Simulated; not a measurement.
EuNiGe3:

```
Eu Ge Ni
1.0
    -2.16576    2.16576    4.90648
     2.16576   -2.16576    4.90648
     2.16576    2.16576   -4.90648
Eu Ge Ni
1 3 1
Direct
  0.00163 0.00163 0.00000
  0.58318 0.58318 0.00000
  0.74737 0.24737 0.50000
  0.24737 0.74737 0.50000
  0.34594 0.34594 0.00000
```

The cell is a database's computed one.

- Program: an electronic-structure code
- Task: relaxation of cell and atoms
- Functional: LDA
- Potentials or basis: built-in PAW
- Cutoff: 420 eV (not typed: the program's choice for these potentials)
- k mesh: 9 × 9 × 9
- Occupations: fermi-dirac, width 0.05 eV
- Spin: collinear spin, ferromagnetic start
- Starting moments: [7.0, 0.0, 0.0, 0.0, 1.0] μB

At the start: volume 18.41 Å³/atom.

**Question.** How do energy, volume and symmetry change on relaxing?

**Answer.** It ends after 6 steps and the volume is 17.31 Å³/atom (-6.0 %); space group I4mm (No. 107, to 0.05 Å); moment 6.73 μB per cell.

Step by step:
| step | energy change (eV) | largest force (eV/Å) | volume (Å³) |
| --- | --- | --- | --- |
| 1 | 0.0000 | 0.2353 | 92.06 |
| 2 | -0.0996 | 0.3369 | 86.73 |
| 3 | -0.1074 | 0.0671 | 86.47 |
| 4 | -0.1082 | 0.0174 | 86.54 |
| 5 | -0.1082 | 0.0018 | 86.55 |
| 6 | -0.1059 | 0.0018 | 86.55 |

Final structure:
```
CELL_PARAMETERS angstrom
-2.12184 2.12184 4.80587
2.12184 -2.12184 4.80587
2.12184 2.12184 -4.80587
ATOMIC_POSITIONS crystal
Eu 0.00335 0.00335 0.00000
Ge 0.58091 0.58091 0.00000
Ge 0.74793 0.24793 0.50000
Ge 0.24793 0.74793 0.50000
Ni 0.34539 0.34539 0.00000
```

Caveat: the plane-wave basis is chosen anew once the cell has moved, so the energies of steps on either side of that aren't comparable; without U or exact exchange the f levels are misplaced, which can close gaps and shift moments and volumes; the PAW data sets come from PBE, with cores solved anew for the run's functional, which leaves a small shift of forces and pressure.

Run time: the LDA cell relaxation behind this (5 atoms in its input) took 2.9 min (wall time) on 2 threads of Intel Xeon 6975P-C (Granite Rapids), with a peak memory of 0.86 GiB. Command: `dft run input.yaml --threads 2 --pin off --max-ram 5632MiB --backend cpu --events-out ev --progress --plain --runs-dir out`. The host was shared, so the time is rough. The program was a development build.
